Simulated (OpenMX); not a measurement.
# Zr (P6_3/mmc) in OpenMX: a series of runs, part 2 of 2

OpenMX 3.8.5.

## (3) Single point, LDA, 23.28 Å³/atom

Contents of Zr.dat:

```
System.CurrrentDirectory             ./
System.Name                          Zr
DATA.PATH                            ./DFT_DATA13
level.of.stdout                      1
level.of.fileout                     0
Species.Number                       1
<Definition.of.Atomic.Species
  Zr  Zr7.0-s3p2d2           Zr_CA13
Definition.of.Atomic.Species>

Atoms.Number                         2
Atoms.SpeciesAndCoordinates.Unit     FRAC
<Atoms.SpeciesAndCoordinates
    1  Zr    0.6666666667    0.3333333333    0.7500000000   6.000  6.000
    2  Zr    0.3333333333    0.6666666667    0.2500000000   6.000  6.000
Atoms.SpeciesAndCoordinates>

Atoms.UnitVectors.Unit               Ang
<Atoms.UnitVectors
     3.2320000000    0.0000000000    0.0000000000
    -1.6160000000    2.7989941050    0.0000000000
     0.0000000000    0.0000000000    5.1470000000
Atoms.UnitVectors>

scf.XcType                           LDA
scf.SpinPolarization                 off
scf.ElectronicTemperature            580.226
scf.energycutoff                     400.0
scf.maxIter                          100
scf.EigenvalueSolver                 band
scf.Kgrid                            9 9 5
scf.Mixing.Type                      rmm-diisk
scf.Init.Mixing.Weight               0.05
scf.Min.Mixing.Weight                0.001
scf.Max.Mixing.Weight                0.3
scf.Mixing.History                   25
scf.Mixing.StartPulay                8
scf.criterion                        1.0e-8
MD.Type                              nomd
```

Potentials or basis: OpenMX 2013 LDA set, Zr7.0-s3p2d2, fixed grid of 35 × 35 × 63 points.

Launch:

```bash
$ openmx Zr.dat -nt 1 > Zr.std
```

Zr.out:

```text
Required cutoff energy (Ryd) for 3D-grids = 400.0000
      Used cutoff energy (Ryd) for 3D-grids = 432.1497, 432.1497, 414.0710
  Num. of grids of a-, b-, and c-axes = 35, 35, 63

  Num.Grid1.    35
  Num.Grid2.    35
  Num.Grid3.    63

  Cell_Volume =    314.212900326806 (Bohr^3)
  GridVol     =      0.004071433759 (Bohr^3)
  Cell vectors (bohr) of the grid cell (gtv)
    gtv_a =  0.174502697002,  0.000000000000,  0.000000000000
    gtv_b = -0.087251348501,  0.151123768631,  0.000000000000
    gtv_c =  0.000000000000,  0.000000000000,  0.154387613702
    |gtv_a| =  0.174502697002
    |gtv_b| =  0.174502697001
    |gtv_c| =  0.154387613702

***********************************************************

***********************************************************
                  SCF history at MD= 1
***********************************************************

   SCF=   1  NormRD=  1.000000000000  Uele= -24.074682117589
   SCF=   2  NormRD=  0.405746558786  Uele= -24.093697997746
   SCF=   3  NormRD=  0.379787228835  Uele= -24.111301401446
   SCF=   4  NormRD=  0.258769879737  Uele= -24.192819929148
   SCF=   5  NormRD=  0.177864373295  Uele= -24.243444738986
   SCF=   6  NormRD=  0.123234237035  Uele= -24.274891761430
   SCF=   7  NormRD=  0.085978460962  Uele= -24.294445653564
   SCF=   8  NormRD=  0.060335519479  Uele= -24.306623310487
   SCF=   9  NormRD=  0.002707307026  Uele= -24.327745617421
   SCF=  10  NormRD=  0.000256856707  Uele= -24.327184790008
   SCF=  11  NormRD=  0.000011770660  Uele= -24.327170185982
   SCF=  12  NormRD=  0.000002089513  Uele= -24.327168216682
   SCF=  13  NormRD=  0.000001676383  Uele= -24.327168283239
   SCF=  14  NormRD=  0.000000167822  Uele= -24.327168337321
   SCF=  15  NormRD=  0.000000646410  Uele= -24.327168374636
   SCF=  16  NormRD=  0.000000009037  Uele= -24.327168378117

***********************************************************
        Total energy (Hartree) at MD = 1
***********************************************************

  Uele.        -24.327168378117

  Ukin.         29.040231105997
  UH0.       -1083.583627388262
  UH1.           0.003748386883
  Una.         -53.091860535363
  Unl.          16.080040678779
  Uxc0.         -7.578137595055
  Uxc1.         -7.578137595055
  Ucore.      1009.808980848678
  Uhub.          0.000000000000
  Ucs.           0.000000000000
  Uzs.           0.000000000000
  Uzo.           0.000000000000
  Uef.           0.000000000000
  UvdW           0.000000000000
  Utot.        -96.898762093399

  Note:

  Utot = Ukin+UH0+UH1+Una+Unl+Uxc0+Uxc1+Ucore+Uhub+Ucs+Uzs+Uzo+Uef+UvdW

  Uene:   band energy
  Ukin:   kinetic energy
  UH0:    electric part of screened Coulomb energy
  UH1:    difference electron-electron Coulomb energy
  Una:    neutral atom potential energy
  Unl:    non-local potential energy
  Uxc0:   exchange-correlation energy for alpha spin
  Uxc1:   exchange-correlation energy for beta spin
  Ucore:  core-core Coulomb energy
  Uhub:   LDA+U energy
  Ucs:    constraint energy for spin orientation
  Uzs:    Zeeman term for spin magnetic moment
  Uzo:    Zeeman term for orbital magnetic moment
  Uef:    electric energy by electric field
  UvdW:   semi-empirical vdW energy

  (see also PRB 72, 045121(2005) for the energy contributions)

  Chemical potential (Hartree)      -0.204883215604

***********************************************************
           Eigenvalues (Hartree) of SCF KS-eq.
***********************************************************

   Chemical Potential (Hatree) =  -0.20488321560368
   Number of States            =  24.00000000000000
   Eigenvalues
              Up-spin           Down-spin

   kloop=0
   k1=  -0.44444 k2=  -0.44445 k3=  -0.40000

    1   -1.98560258769103  -1.98560258769103
    2   -1.98508820936719  -1.98508820936719
    3   -1.20279485804757  -1.20279485804757
    4   -1.20063521527700  -1.20063521527700
    5   -1.18340314151937  -1.18340314151937
    6   -1.18016403163885  -1.18016403163885
[... 12 lines left out ...]
   19    0.00666577181506   0.00666577181506
   20    0.02782102637773   0.02782102637773
   [... 18 higher levels ...]

   kloop=1
   k1=  -0.44444 k2=  -0.44445 k3=  -0.20000

    1   -1.98601620888800  -1.98601620888800
    2   -1.98466094987466  -1.98466094987466
    3   -1.20143247415994  -1.20143247415994
    4   -1.19599567342219  -1.19599567342219
    5   -1.18724438237275  -1.18724438237275
    6   -1.18200000922804  -1.18200000922804
[... 12 lines left out ...]
   19    0.01342071822017   0.01342071822017
   20    0.04573475834532   0.04573475834532
   [... 18 higher levels ...]

   [... 200 further k-points ...]

   kloop=202
   k1=   0.00000 k2=  -0.00000 k3=   0.00000

    1   -1.99185252157213  -1.99185252157213
    2   -1.98573656524181  -1.98573656524181
    3   -1.20676052338709  -1.20676052338709
    4   -1.17390912223199  -1.17390912223199
    5   -1.17390911592586  -1.17390911592586
    6   -1.16974162356187  -1.16974162356187
[... 12 lines left out ...]
   19   -0.04105198776795  -0.04105198776795
   20   -0.04105197176861  -0.04105197176861
   [... 18 higher levels ...]

***********************************************************
                   Mulliken populations
***********************************************************

  Total spin moment (muB)   0.000000000

                    Up spin      Down spin     Sum           Diff
      1   Zr      5.999999998  5.999999998  11.999999996   0.000000000
      2   Zr      6.000000002  6.000000002  12.000000004   0.000000000

 Sum of MulP: up   =    12.00000 down          =    12.00000
              total=    24.00000 ideal(neutral)=    24.00000

  Decomposed Mulliken populations

    1   Zr          Up spin      Down spin     Sum           Diff
            multiple
  s           0    0.998355678  0.998355678   1.996711355   0.000000000
   sum over m      0.998355678  0.998355678   1.996711355   0.000000000
  s           1    0.338818146  0.338818146   0.677636291   0.000000000
   sum over m      0.338818146  0.338818146   0.677636291   0.000000000
  s           2    0.008277683  0.008277683   0.016555366   0.000000000
   sum over m      0.008277683  0.008277683   0.016555366   0.000000000
   sum over m+mul  1.345451506  1.345451506   2.690903013   0.000000000
  px          0    1.000241656  1.000241656   2.000483311   0.000000000
  py          0    1.000241661  1.000241661   2.000483321   0.000000000
  pz          0    0.999748739  0.999748739   1.999497477   0.000000000
   sum over m      3.000232055  3.000232055   6.000464110   0.000000000
  px          1    0.110269929  0.110269929   0.220539858   0.000000000
  py          1    0.110270339  0.110270339   0.220540678   0.000000000
  pz          1    0.092975712  0.092975712   0.185951425   0.000000000
   sum over m      0.313515980  0.313515980   0.627031961   0.000000000
   sum over m+mul  3.313748035  3.313748035   6.627496071   0.000000000
  d3z^2-r^2   0    0.298589568  0.298589568   0.597179136   0.000000000
  dx^2-y^2    0    0.285420291  0.285420291   0.570840583   0.000000000
  dxy         0    0.285418714  0.285418714   0.570837427   0.000000000
  dxz         0    0.243171456  0.243171456   0.486342912   0.000000000
  dyz         0    0.243172762  0.243172762   0.486345525   0.000000000
   sum over m      1.355772791  1.355772791   2.711545582   0.000000000
  d3z^2-r^2   1   -0.004691474 -0.004691474  -0.009382948   0.000000000
  dx^2-y^2    1   -0.003080768 -0.003080768  -0.006161536   0.000000000
  dxy         1   -0.003080726 -0.003080726  -0.006161452   0.000000000
  dxz         1   -0.002059605 -0.002059605  -0.004119211   0.000000000
  dyz         1   -0.002059761 -0.002059761  -0.004119523   0.000000000
   sum over m     -0.014972335 -0.014972335  -0.029944669   0.000000000
   sum over m+mul  1.340800456  1.340800456   2.681600913   0.000000000

    2   Zr          Up spin      Down spin     Sum           Diff
            multiple
  s           0    0.998355678  0.998355678   1.996711355   0.000000000
   sum over m      0.998355678  0.998355678   1.996711355   0.000000000
  s           1    0.338818146  0.338818146   0.677636291   0.000000000
   sum over m      0.338818146  0.338818146   0.677636291   0.000000000
  s           2    0.008277683  0.008277683   0.016555366   0.000000000
   sum over m      0.008277683  0.008277683   0.016555366   0.000000000
   sum over m+mul  1.345451506  1.345451506   2.690903013   0.000000000
  px          0    1.000241656  1.000241656   2.000483311   0.000000000
  py          0    1.000241661  1.000241661   2.000483321   0.000000000
  pz          0    0.999748739  0.999748739   1.999497477   0.000000000
   sum over m      3.000232055  3.000232055   6.000464110   0.000000000
  px          1    0.110269929  0.110269929   0.220539859   0.000000000
  py          1    0.110270339  0.110270339   0.220540679   0.000000000
  pz          1    0.092975712  0.092975712   0.185951425   0.000000000
   sum over m      0.313515981  0.313515981   0.627031962   0.000000000
   sum over m+mul  3.313748036  3.313748036   6.627496072   0.000000000
  d3z^2-r^2   0    0.298589569  0.298589569   0.597179138   0.000000000
  dx^2-y^2    0    0.285420292  0.285420292   0.570840584   0.000000000
  dxy         0    0.285418714  0.285418714   0.570837429   0.000000000
  dxz         0    0.243171456  0.243171456   0.486342913   0.000000000
  dyz         0    0.243172763  0.243172763   0.486345526   0.000000000
   sum over m      1.355772795  1.355772795   2.711545589   0.000000000
  d3z^2-r^2   1   -0.004691474 -0.004691474  -0.009382948   0.000000000
  dx^2-y^2    1   -0.003080768 -0.003080768  -0.006161536   0.000000000
  dxy         1   -0.003080726 -0.003080726  -0.006161452   0.000000000
  dxz         1   -0.002059605 -0.002059605  -0.004119211   0.000000000
  dyz         1   -0.002059761 -0.002059761  -0.004119523   0.000000000
   sum over m     -0.014972335 -0.014972335  -0.029944670   0.000000000
   sum over m+mul  1.340800460  1.340800460   2.681600919   0.000000000

***********************************************************
       xyz-coordinates (Ang) and forces (Hartree/Bohr)
***********************************************************

<coordinates.forces
  2
    1    Zr     1.61600   0.93300   3.86025   0.000000000928 -0.000051033255  0.000108165752
    2    Zr    -0.00000   1.86600   1.28675  -0.000000000927  0.000051033255 -0.000108165752
coordinates.forces>

***********************************************************
       Fractional coordinates of the final structure
***********************************************************

     1     Zr     0.66666666670000   0.33333333330000   0.75000000000000
     2     Zr     0.33333333330000   0.66666666670000   0.25000000000000
```

What came out:

```yaml
Free_energy: -2636.7666 eV
Largest_force: 0.006 eV/Å
Band_gap_on_the_k_mesh: none (metal or under the smearing width)
```

Caveat: the basis of atomic orbitals isn't converged, which shifts pressures, moduli and gaps.

## (4) Single point, LDA, 22.82 Å³/atom (volume scaled by 0.98)

Zr.dat: that of step 3 with these lines changed.

```diff
@@ -19,5 +19,5 @@
 <Atoms.UnitVectors
-     3.2320000000    0.0000000000    0.0000000000
-    -1.6160000000    2.7989941050    0.0000000000
-     0.0000000000    0.0000000000    5.1470000000
+     3.2103080712    0.0000000000    0.0000000000
+    -1.6051540356    2.7802083436    0.0000000000
+     0.0000000000    0.0000000000    5.1124553350
 Atoms.UnitVectors>
@@ -27,3 +27,2 @@
 scf.ElectronicTemperature            580.226
-scf.energycutoff                     400.0
 scf.maxIter                          100
@@ -39 +38,3 @@
 MD.Type                              nomd
+scf.Ngrid                            35 35 63
+scf.energycutoff                     400.0
```

Launch:

```bash
$ openmx Zr.dat -nt 1 > Zr.std
```

It converged, with:

```
Free energy            : -2636.7906 eV
Largest force          : 0.009 eV/Å
Band gap on the k mesh : none (metal or under the smearing width)
```

Caveat: the basis of atomic orbitals isn't converged, which shifts pressures, moduli and gaps.

## (5) Single point, LDA, 23.75 Å³/atom (volume scaled by 1.02)

Zr.dat: that of step 4 with these lines changed.

```diff
@@ -19,5 +19,5 @@
 <Atoms.UnitVectors
-     3.2103080712    0.0000000000    0.0000000000
-    -1.6051540356    2.7802083436    0.0000000000
-     0.0000000000    0.0000000000    5.1124553350
+     3.2534045973    0.0000000000    0.0000000000
+    -1.6267022986    2.8175310300    0.0000000000
+     0.0000000000    0.0000000000    5.1810870861
 Atoms.UnitVectors>
```

Launch:

```bash
$ openmx Zr.dat -nt 1 > Zr.std
```

It converged, with:

```yaml
Free_energy: -2636.7319 eV
Largest_force: 0.007 eV/Å
Band_gap_on_the_k_mesh: none (metal or under the smearing width)
```

Caveat: the basis of atomic orbitals isn't converged, which shifts pressures, moduli and gaps.

## (6) Single point, LDA, 22.35 Å³/atom (volume scaled by 0.96)

Zr.dat: that of step 5 with these lines changed.

```diff
@@ -19,5 +19,5 @@
 <Atoms.UnitVectors
-     3.2534045973    0.0000000000    0.0000000000
-    -1.6267022986    2.8175310300    0.0000000000
-     0.0000000000    0.0000000000    5.1810870861
+     3.1883189697    0.0000000000    0.0000000000
+    -1.5941594848    2.7611652231    0.0000000000
+     0.0000000000    0.0000000000    5.0774374186
 Atoms.UnitVectors>
```

Potentials or basis: OpenMX 2013 LDA set, Zr7.0-s3p2d2, fixed grid of 35 × 35 × 63 points.

Launch:

```bash
$ openmx Zr.dat -nt 1 > Zr.std
```

The run converged. Its results:

```
Free energy            : -2636.8028 eV
Largest force          : 0.005 eV/Å
Band gap on the k mesh : none (metal or under the smearing width)
```

Caveat: the basis of atomic orbitals isn't converged, which shifts pressures, moduli and gaps.

## (7) Single point, LDA, 24.21 Å³/atom (volume scaled by 1.04)

Zr.dat: that of step 6 with these lines changed.

```diff
@@ -19,5 +19,5 @@
 <Atoms.UnitVectors
-     3.1883189697    0.0000000000    0.0000000000
-    -1.5941594848    2.7611652231    0.0000000000
-     0.0000000000    0.0000000000    5.0774374186
+     3.2745311931    0.0000000000    0.0000000000
+    -1.6372655966    2.8358271987    0.0000000000
+     0.0000000000    0.0000000000    5.2147314515
 Atoms.UnitVectors>
```

Launch:

```bash
$ openmx Zr.dat -nt 1 > Zr.std
```

The run converged. Its results:

```
Free energy            : -2636.6874 eV
Largest force          : 0.010 eV/Å
Band gap on the k mesh : none (metal or under the smearing width)
```

Caveat: the basis of atomic orbitals isn't converged, which shifts pressures, moduli and gaps.

## (8) Single point, LDA, 21.88 Å³/atom (volume scaled by 0.94)

Zr.dat: that of step 7 with these lines changed.

```diff
@@ -19,5 +19,5 @@
 <Atoms.UnitVectors
-     3.2745311931    0.0000000000    0.0000000000
-    -1.6372655966    2.8358271987    0.0000000000
-     0.0000000000    0.0000000000    5.2147314515
+     3.1660223034    0.0000000000    0.0000000000
+    -1.5830111517    2.7418557436    0.0000000000
+     0.0000000000    0.0000000000    5.0419297016
 Atoms.UnitVectors>
```

Launch:

```bash
$ openmx Zr.dat -nt 1 > Zr.std
```

It converged, with:

```
Free energy            : -2636.8021 eV
Largest force          : 0.006 eV/Å
Band gap on the k mesh : none (metal or under the smearing width)
```

Caveat: the basis of atomic orbitals isn't converged, which shifts pressures, moduli and gaps.

## (9) Single point, LDA, 24.68 Å³/atom (volume scaled by 1.06)

Zr.dat: that of step 8 with these lines changed.

```diff
@@ -19,5 +19,5 @@
 <Atoms.UnitVectors
-     3.1660223034    0.0000000000    0.0000000000
-    -1.5830111517    2.7418557436    0.0000000000
-     0.0000000000    0.0000000000    5.0419297016
+     3.2953886421    0.0000000000    0.0000000000
+    -1.6476943210    2.8538902793    0.0000000000
+     0.0000000000    0.0000000000    5.2479471970
 Atoms.UnitVectors>
```

Potentials or basis: OpenMX 2013 LDA set, Zr7.0-s3p2d2, fixed grid of 35 × 35 × 63 points.

Launch:

```bash
$ openmx Zr.dat -nt 1 > Zr.std
```

It converged, with:

* Free energy: -2636.6340 eV
* Largest force: 0.005 eV/Å
* Band gap on the k mesh: none (metal or under the smearing width)

Caveat: the basis of atomic orbitals isn't converged, which shifts pressures, moduli and gaps.

## (10) Equation of state, LDA

This step only gathers the single runs of the series.

Results (log left out):

| Item | Value |
| --- | --- |
| Equilibrium volume | 22.14 Å³/atom |
| Bulk modulus at fixed shape and positions | 110 GPa |
| Pressure derivative of the bulk modulus | 3.4 |

Energy against volume, from the lowest point:
| volume (Å³/atom) | energy (meV/atom) |
| --- | --- |
| 21.884 | 0.38 |
| 22.350 | 0.00 |
| 22.815 | 6.12 |
| 23.281 | 18.13 |
| 23.746 | 35.46 |
| 24.212 | 57.69 |
| 24.678 | 84.42 |

Caveat: volumes in these bases differ from converged ones by about 1 %, for some elements by several; the cell was scaled at fixed shape and fractional positions, which overstates the stiffness of a crystal with free parameters, most of all of layers and chains; the basis of atomic orbitals isn't converged, which shifts pressures, moduli and gaps.
